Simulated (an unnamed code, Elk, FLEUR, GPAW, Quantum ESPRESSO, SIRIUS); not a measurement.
**TiAu: 7 runs at one level of theory**

```xyz
2
Lattice="3.2540 0.0000 0.0000 0.0000 3.2540 0.0000 0.0000 0.0000 3.2540" Properties=species:S:1:pos:R:3 pbc="T T T"
Au    0.0000    0.0000    0.0000
Ti    1.6270    1.6270    1.6270
```

Measurements of this composition are mostly on another form, of space group No. 51.

Alike in all runs: task equation of state; functional PBEsol; k mesh 8 × 8 × 8; occupations fermi-dirac, width 0.05 eV; no spin polarisation; no spin-orbit coupling.

```tsv
program and potentials	plane-wave cutoff (eV)	notes	equilibrium volume (Å³/atom)	bulk modulus (GPa)
SIRIUS, PseudoDojo 0.4.1 PBEsol standard (scalar relativistic)	1152	-	16.64	159.8
Elk, all-electron APW+lo, large basis	-	-	16.65	159.6
Quantum ESPRESSO, GBRV 1.5 PBEsol	612	-	?	?
FLEUR, all-electron, FLAPW	-	-	16.66	159.1
SIRIUS, all-electron FP-LAPW, apw+lo standard	-	-	16.65	161.3
unnamed code, all-electron LAPW, scalar-relativistic	-	-	16.65	159.5
GPAW, PAW data sets generated for this functional	600	this data set often lies off other programs	16.77	160.1
```

**Question.** Estimate from the other rows what the run with Quantum ESPRESSO, GBRV 1.5 PBEsol gave.

**Answer.** Equilibrium volume 16.62 Å³/atom; bulk modulus 159.6 GPa. The other rows, which needn't bracket it: equilibrium volume 16.64 to 16.77; bulk modulus 159.1 to 161.3.

The unnamed code was a development build. The version of Quantum ESPRESSO was 7.5.
